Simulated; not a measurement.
# ThAs2 (database structure): how the settings move a single-point run

How sensitive is a single-point run of ThAs2 (database structure) to its settings? A reference run comes first, then four runs with altered input.

Program: an electronic-structure code. Level of theory: reference: DFT r2SCAN, plane waves, PAW, scalar-relativistic, no spin polarisation. These are calculated values, not measurements.

**1. The structure to begin with**

Symmetry: P4/nmm, No. 129, tetragonal system. Conventional cell: a = 4.094 Å, b = 4.094 Å, c = 8.591 Å, α = 90.00°, β = 90.00°, γ = 90.00°. As (site symmetry -4m2) has 4 As at 2.89 Å and 4 Th at 3.16 Å as nearest neighbours. As (site symmetry 4mm) has 5 Th at 2.98 to 3.09 Å as nearest neighbours. Th (site symmetry 4mm) is surrounded by 9 As at 2.98 to 3.16 Å.

Coordinates:

```cif
data_structure
_symmetry_space_group_name_H-M 'P4/nmm:1'
_symmetry_Int_Tables_number 129
_cell_length_a 4.0935
_cell_length_b 4.0935
_cell_length_c 8.5907
_cell_angle_alpha 90.000
_cell_angle_beta 90.000
_cell_angle_gamma 90.000
_cell_volume 143.95
loop_
_atom_site_label
_atom_site_type_symbol
_atom_site_symmetry_multiplicity
_atom_site_Wyckoff_symbol
_atom_site_fract_x
_atom_site_fract_y
_atom_site_fract_z
_atom_site_occupancy
As1 As 2 a 0.00000 0.00000 0.00000 1
As2 As 2 c 0.50000 0.00000 0.64000 1
Th1 Th 2 c 0.50000 0.00000 0.28000 1
```

**2. Reference**

File input.yaml:

```yaml
crystal:
  lattice:
    - [4.09350241, 0.0, 0.0]
    - [0.0, 4.09350241, 0.0]
    - [0.0, 0.0, 8.59074478]
  atoms:
    - { symbol: As, position: [0.0, 0.0, 0.0] }
    - { symbol: As, position: [0.5, 0.5, 0.0] }
    - { symbol: As, position: [0.5, 0.0, 0.64] }
    - { symbol: As, position: [0.0, 0.5, 0.36] }
    - { symbol: Th, position: [0.5, 0.0, 0.28] }
    - { symbol: Th, position: [0.0, 0.5, 0.72] }
  symmetry: { tolerance: 0.0003 }
kpoints:
  mp_grid: { grid: [5, 5, 2], shift: [0, 0, 0] }
magnetization:
  spin_polarized: false
scf:
  occupations: { method: fermi_dirac, width: 0.0124 }
hamiltonian:
  pseudopotentials: { kind: paw }
  xc: r2scan
basis:
  ecutwfc: 500
output:
  forces: true
  stress: true
  eigenvalues: true
```

Command:

```console
dft run input.yaml --threads 1 --pin off --max-ram 2560MiB --backend cpu --events-out ev --progress --plain --runs-dir out
```

Output, shortened:

```text
Warning: RAYON_NUM_THREADS=1 ignored (pool sized by the plan → 1); use --threads N
[...]
Pseudopotentials: kind: paw
Pseudopotential: As, paw, valence charge 15, recommended cutoff 500 eV (meta_gga), As.paw
Pseudopotential: Th, paw, valence charge 12, recommended cutoff 500 eV (meta_gga), Th.paw
Functional definition: r2SCAN
[...]
Crystal: 6 atoms, lattice volume = 143.953 Å³
Basis set: ecut = 500 eV, 3711 PW (Γ), exchange–correlation on 120×120×256 points (64 copies of the dense FFT grid, shifted against one another)
Bands: 51, of which v1, the nominal top of the filled ones, is band 42 counted from 1 (41 counted from 0)
Symmetry: 16 space group operations
Space group: P4/nmm (ITA 129), of the structure as read, at distance tolerance 1.6e-3 Å
k-points: 12 of 50
[...]
SCF iter   1: F=—  HF=-45954.510597 eV  |F-HF|=—  |Δ(HF+E_count)|=         —  Δρ=9.33e-3  dr2=2.60e-1  dr2_τ=2.36e-2  ethr=1.77e-3  ⟨swp⟩=6.6  Hψ=2246  notcnv=0
[...]
SCF iter   9: F=-45954.649958 eV  HF=-45954.649958 eV  |F-HF|=1.61e-8  |Δ(HF+E_count)|=   6.75e-8  Δρ=2.95e-6  dr2=3.77e-8  dr2_τ=2.98e-10  ethr=1.19e-10  ⟨swp⟩=13.0  Hψ=2948  notcnv=0
[...]
SCF converged after 9 iterations
Free energy (F): -45954.649958 eV
[...]
E sigma→0 (E₀):  -45954.647764 eV
Entropy (-TS):   -0.004388 eV (-0.731 meV/atom)
Fermi energy:    12.526887 eV
[...]
--- Forces (eV/Å), atoms counted from 1 ---
  atom   1  As     0.00000000     0.00000000     0.00000000
  atom   2  As     0.00000000     0.00000000     0.00000000
  atom   3  As     0.00000000     0.00000000    -0.23992324
  atom   4  As     0.00000000     0.00000000     0.23992324
  atom   5  Th     0.00000000     0.00000000     0.07418566
  atom   6  Th     0.00000000     0.00000000    -0.07418566
[...]
--- Stress (GPa, compression-positive) ---
        1.387311       0.000000       0.000000
        0.000000       1.387311       0.000000
        0.000000       0.000000       0.070437
  P = ⅓ Tr σ = 0.9484 GPa (9.484 kbar)
--- Band table (eV; the first three rows and the last of 12) ---
[...]
```

Run time: 17 s. Hardware: 1 thread of Arm Neoverse V1, shared host; peak memory 0.66 GiB.

**3. Changing settings: mp_grid.grid [8, 8, 3]**

Edit input.yaml of step 2 so:

```diff
@@ -14,3 +14,3 @@
 kpoints:
-  mp_grid: { grid: [5, 5, 2], shift: [0, 0, 0] }
+  mp_grid: { grid: [8, 8, 3], shift: [0, 0, 0] }
 magnetization:
```

Command:

```console
dft run input.yaml --threads 1 --pin off --max-ram 2560MiB --backend cpu --events-out ev --progress --plain --runs-dir out
```

Output, shortened:

```text
Warning: RAYON_NUM_THREADS=1 ignored (pool sized by the plan → 1); use --threads N
[...]
[... 4 set-up lines as earlier in the session ...]
[...]
Crystal: 6 atoms, lattice volume = 143.953 Å³
Basis set: ecut = 500 eV, 3711 PW (Γ), exchange–correlation on 120×120×256 points (64 copies of the dense FFT grid, shifted against one another)
Bands: 51, of which v1, the nominal top of the filled ones, is band 42 counted from 1 (41 counted from 0)
[... 2 set-up lines as earlier in the session ...]
k-points: 30 of 192
[...]
SCF iter   1: F=—  HF=-45954.475970 eV  |F-HF|=—  |Δ(HF+E_count)|=         —  Δρ=9.16e-3  dr2=2.22e-1  dr2_τ=2.36e-2  ethr=1.77e-3  ⟨swp⟩=6.7  Hψ=5683  notcnv=0
[...]
SCF iter   9: F=-45954.620044 eV  HF=-45954.620044 eV  |F-HF|=1.72e-9  |Δ(HF+E_count)|=   9.92e-8  Δρ=2.75e-6  dr2=1.62e-8  dr2_τ=2.41e-10  ethr=1.19e-10  ⟨swp⟩=13.0  Hψ=7271  notcnv=0
[...]
SCF converged after 9 iterations
Free energy (F): -45954.620044 eV
[...]
E sigma→0 (E₀):  -45954.618512 eV
Entropy (-TS):   -0.003063 eV (-0.511 meV/atom)
Fermi energy:    12.684526 eV
[...]
--- Forces (eV/Å), atoms counted from 1 ---
  atom   1  As     0.00000000     0.00000000     0.00000000
  atom   2  As     0.00000000     0.00000000    -0.00000000
  atom   3  As     0.00000000     0.00000000    -0.20806192
  atom   4  As     0.00000000     0.00000000     0.20806192
  atom   5  Th     0.00000000     0.00000000     0.07133158
  atom   6  Th     0.00000000     0.00000000    -0.07133158
[...]
--- Stress (GPa, compression-positive) ---
        1.578787       0.000000       0.000000
        0.000000       1.578787       0.000000
        0.000000       0.000000       0.157897
  P = ⅓ Tr σ = 1.1052 GPa (11.052 kbar)
--- Band table (eV; the first three rows and the last of 30) ---
[...]
```

It took 38 s on 1 thread of Arm Neoverse V1, shared host; peak memory 0.74 GiB.

Changing the k-point mesh moves the energy by +5.0 meV/atom, and the largest force goes from 0.24 to 0.21 eV/Å. The energy is not variational in the mesh, so the sign tells nothing. Cost: 38 s against 17 s.

**4. Changed: lower_state_search off, ecutwfc 51.4 Ry**

Edit input.yaml of step 2 so:

```diff
@@ -19,2 +19,3 @@
   occupations: { method: fermi_dirac, width: 0.0124 }
+  lower_state_search: "off"
 hamiltonian:
@@ -23,3 +24,3 @@
 basis:
-  ecutwfc: 500
+  ecutwfc: "51.4 Ry"
 output:
@@ -28 +29,5 @@
   eigenvalues: true
+  write_density: true
+  write_potential: true
+  elf: true
+  volumetric_format: npy
```

Command:

```console
dft run input.yaml --threads 1 --pin off --max-ram 2560MiB --backend cpu --events-out ev --progress --plain --runs-dir out
```

Output, shortened:

```text
Warning: RAYON_NUM_THREADS=1 ignored (pool sized by the plan → 1); use --threads N
[...]
[... 4 set-up lines as earlier in the session ...]
[...]
Crystal: 6 atoms, lattice volume = 143.953 Å³
Basis set: ecut = 699.3326265218916 eV, 6053 PW (Γ), exchange–correlation on 144×144×300 points (64 copies of the dense FFT grid, shifted against one another)
Bands: 51, of which v1, the nominal top of the filled ones, is band 42 counted from 1 (41 counted from 0)
[... 2 set-up lines as earlier in the session ...]
k-points: 12 of 50
[...]
SCF iter   1: F=-45954.474095 eV  HF=-45954.515843 eV  |F-HF|=4.17e-2  |Δ(HF+E_count)|=         —  Δρ=9.34e-3  dr2=2.61e-1  dr2_τ=2.35e-2  ethr=1.77e-3  ⟨swp⟩=6.5  Hψ=2323  notcnv=0
[...]
SCF iter   9: F=-45954.655247 eV  HF=-45954.655247 eV  |F-HF|=1.85e-8  |Δ(HF+E_count)|=   7.31e-8  Δρ=3.00e-6  dr2=3.96e-8  dr2_τ=3.15e-10  ethr=1.19e-10  ⟨swp⟩=18.2  Hψ=4859  notcnv=0
[...]
SCF converged after 9 iterations
Free energy (F): -45954.655247 eV
[...]
E sigma→0 (E₀):  -45954.653052 eV
Entropy (-TS):   -0.004390 eV (-0.732 meV/atom)
Fermi energy:    12.526743 eV
[...]
--- Forces (eV/Å), atoms counted from 1 ---
  atom   1  As    -0.00000000     0.00000000     0.00000000
  atom   2  As    -0.00000000     0.00000000    -0.00000000
  atom   3  As     0.00000000     0.00000000    -0.24003660
  atom   4  As     0.00000000     0.00000000     0.24003660
  atom   5  Th     0.00000000     0.00000000     0.07372226
  atom   6  Th     0.00000000     0.00000000    -0.07372226
[...]
--- Stress (GPa, compression-positive) ---
        1.386734       0.000000       0.000000
        0.000000       1.386734       0.000000
        0.000000       0.000000       0.068324
  P = ⅓ Tr σ = 0.9473 GPa (9.473 kbar)
--- Band table (eV; the first three rows and the last of 12) ---
[...]
```

Run time: 33 s. Hardware: 1 thread of Arm Neoverse V1, shared host; peak memory 0.94 GiB.

Changing the search for lower states and cutoff moves the energy by -0.9 meV/atom.

**5. Changing settings: xc_grid 2**

Edit input.yaml of step 2 so:

```diff
@@ -24,2 +24,3 @@
   ecutwfc: 500
+  xc_grid: 2
 output:
@@ -28 +29,5 @@
   eigenvalues: true
+  write_density: true
+  write_potential: true
+  elf: true
+  volumetric_format: npy
```

Command:

```console
dft run input.yaml --threads 1 --pin off --max-ram 2560MiB --backend cpu --events-out ev --progress --plain --runs-dir out
```

Output, shortened:

```text
Warning: RAYON_NUM_THREADS=1 ignored (pool sized by the plan → 1); use --threads N
[...]
[... 4 set-up lines as earlier in the session ...]
[...]
Crystal: 6 atoms, lattice volume = 143.953 Å³
Basis set: ecut = 500 eV, 3711 PW (Γ), exchange–correlation on 60×60×128 points (8 copies of the dense FFT grid, shifted against one another)
Bands: 51, of which v1, the nominal top of the filled ones, is band 42 counted from 1 (41 counted from 0)
[... 2 set-up lines as earlier in the session ...]
k-points: 12 of 50
[...]
SCF iter   1: F=—  HF=-45954.510582 eV  |F-HF|=—  |Δ(HF+E_count)|=         —  Δρ=9.33e-3  dr2=2.60e-1  dr2_τ=2.36e-2  ethr=1.77e-3  ⟨swp⟩=6.6  Hψ=2246  notcnv=0
[...]
SCF iter   9: F=-45954.649941 eV  HF=-45954.649941 eV  |F-HF|=1.62e-8  |Δ(HF+E_count)|=   6.74e-8  Δρ=2.95e-6  dr2=3.76e-8  dr2_τ=2.96e-10  ethr=1.19e-10  ⟨swp⟩=17.8  Hψ=4769  notcnv=0
[...]
SCF converged after 9 iterations
Free energy (F): -45954.649941 eV
[...]
E sigma→0 (E₀):  -45954.647747 eV
Entropy (-TS):   -0.004388 eV (-0.731 meV/atom)
Fermi energy:    12.526889 eV
[...]
--- Forces (eV/Å), atoms counted from 1 ---
  atom   1  As    -0.00000000     0.00000000    -0.00000000
  atom   2  As    -0.00000000     0.00000000     0.00000000
  atom   3  As     0.00000000     0.00000000    -0.23990414
  atom   4  As    -0.00000000     0.00000000     0.23990414
  atom   5  Th     0.00000000     0.00000000     0.07419671
  atom   6  Th     0.00000000     0.00000000    -0.07419671
[...]
--- Stress (GPa, compression-positive) ---
        1.387386       0.000000       0.000000
        0.000000       1.387386       0.000000
        0.000000       0.000000       0.070479
  P = ⅓ Tr σ = 0.9484 GPa (9.484 kbar)
--- Band table (eV; the first three rows and the last of 12) ---
[...]
```

Run time: 19 s. Hardware: 1 thread of Arm Neoverse V1, shared host; peak memory 0.47 GiB.

Changing the numerical grids hardly moves the energy: 0.0 meV/atom.

**6. Variant: symmetry.detect false, tolerance left out**

Edit input.yaml of step 2 so:

```diff
@@ -12,3 +12,3 @@
     - { symbol: Th, position: [0.0, 0.5, 0.72] }
-  symmetry: { tolerance: 0.0003 }
+  symmetry: { detect: false }
 kpoints:
@@ -28 +28,5 @@
   eigenvalues: true
+  write_density: true
+  write_potential: true
+  elf: true
+  volumetric_format: npy
```

Command:

```console
dft run input.yaml --threads 1 --pin off --max-ram 2560MiB --backend cpu --events-out ev --progress --plain --runs-dir out
```

Output, shortened:

```text
Warning: RAYON_NUM_THREADS=1 ignored (pool sized by the plan → 1); use --threads N
[...]
[... 4 set-up lines as earlier in the session ...]
[...]
Crystal: 6 atoms, lattice volume = 143.953 Å³
Basis set: ecut = 500 eV, 3711 PW (Γ), exchange–correlation on 120×120×256 points (64 copies of the dense FFT grid, shifted against one another)
Bands: 51, of which v1, the nominal top of the filled ones, is band 42 counted from 1 (41 counted from 0)
Symmetry: 1 space group operations
k-points: 26 of 50 (time reversal used)
[...]
SCF iter   1: F=—  HF=-45954.510514 eV  |F-HF|=—  |Δ(HF+E_count)|=         —  Δρ=9.34e-3  dr2=2.61e-1  dr2_τ=2.36e-2  ethr=1.77e-3  ⟨swp⟩=6.3  Hψ=4887  notcnv=0
[...]
SCF iter   9: F=-45954.649958 eV  HF=-45954.649958 eV  |F-HF|=1.75e-8  |Δ(HF+E_count)|=   6.86e-8  Δρ=2.98e-6  dr2=3.81e-8  dr2_τ=3.03e-10  ethr=1.19e-10  ⟨swp⟩=17.8  Hψ=10486  notcnv=0
[...]
SCF converged after 9 iterations
Free energy (F): -45954.649958 eV
[...]
E sigma→0 (E₀):  -45954.647764 eV
Entropy (-TS):   -0.004387 eV (-0.731 meV/atom)
Fermi energy:    12.526888 eV
[...]
--- Forces (eV/Å), atoms counted from 1 ---
  atom   1  As    -0.00000001    -0.00000001    -0.00000008
  atom   2  As    -0.00000006     0.00000001    -0.00000009
  atom   3  As     0.00000000     0.00000000    -0.23992258
  atom   4  As    -0.00000002    -0.00000006     0.23992275
  atom   5  Th    -0.00000003     0.00000005     0.07418541
  atom   6  Th    -0.00000002     0.00000004    -0.07418536
[...]
--- Stress (GPa, compression-positive) ---
        1.387324      -0.000000      -0.000000
       -0.000000       1.387324      -0.000000
       -0.000000      -0.000000       0.070447
  P = ⅓ Tr σ = 0.9484 GPa (9.484 kbar)
--- Band table (eV; the first three rows and the last of 26) ---
[...]
```

It took 70 s on 1 thread of Arm Neoverse V1, shared host; peak memory 0.69 GiB.

Energy and cycle count are those of the reference, so the change (use of symmetry) left the result and the number of cycles as they were.

**7. Side by side**

| run | ending | energy change | pressure (GPa) | gap (eV) | force (eV/Å) | cycles | time |
| --- | --- | --- | --- | --- | --- | --- | --- |
| reference | converged | 0 | 0.9 | 0.00 | 0.24 | 9 | 17 s |
| 1: mp_grid.grid [8, 8, 3] | converged | +5.0 meV/atom | 1.1 | 0.00 | 0.21 | 9 | 38 s |
| 2: lower_state_search off, ecutwfc 51.4 Ry | converged | -0.9 meV/atom | 0.9 | 0.00 | 0.24 | 9 | 33 s |
| 3: xc_grid 2 | converged | 0.0 meV/atom | 0.9 | 0.00 | 0.24 | 9 | 19 s |
| 4: symmetry.detect false, tolerance left out | converged | 0.0 meV/atom | 0.9 | 0.00 | 0.24 | 9 | 70 s |

Times don't compare one to one where runs were asked for different outputs or read a saved state (see the inputs); cycles may leave out searches for a lower state.

Residual by cycle in the longest SCF loop of each run; runs are numbered as in the table. The quantity is the density residual dr2, in eV.

| cycle | reference | run 1 | run 2 | run 3 | run 4 |
| --- | --- | --- | --- | --- | --- |
| 1 | 0.26 | 0.222 | 0.261 | 0.26 | 0.261 |
| 2 | 0.046 | 0.0714 | 0.0464 | 0.046 | 0.0462 |
| 3 | 0.0117 | 0.00735 | 0.0119 | 0.0117 | 0.0118 |
| 4 | 8.1e-4 | 5.7e-4 | 8.1e-4 | 8.1e-4 | 8.2e-4 |
| 5 | 1.1e-4 | 1.1e-4 | 1.1e-4 | 1.1e-4 | 1.1e-4 |
| 6 | 2.3e-5 | 2.2e-5 | 2.3e-5 | 2.3e-5 | 2.3e-5 |
| 7 | 5.3e-6 | 2.3e-6 | 5.4e-6 | 5.3e-6 | 5.3e-6 |
| 8 | 5.1e-7 | 3.0e-7 | 5.1e-7 | 5.1e-7 | 5.1e-7 |
| 9 | 3.8e-8 | 1.6e-8 | 4.0e-8 | 3.8e-8 | 3.8e-8 |

**Reading.** Of the converged runs whose energies compare with the reference's, «mp_grid.grid [8, 8, 3]» moves the energy most (+5.0 meV/atom). The pressure spans 0.9 to 1.1 GPa over the reference and the converged variants.

The reference is no final answer either: its mesh is coarse for a cell with so small a gap or none.
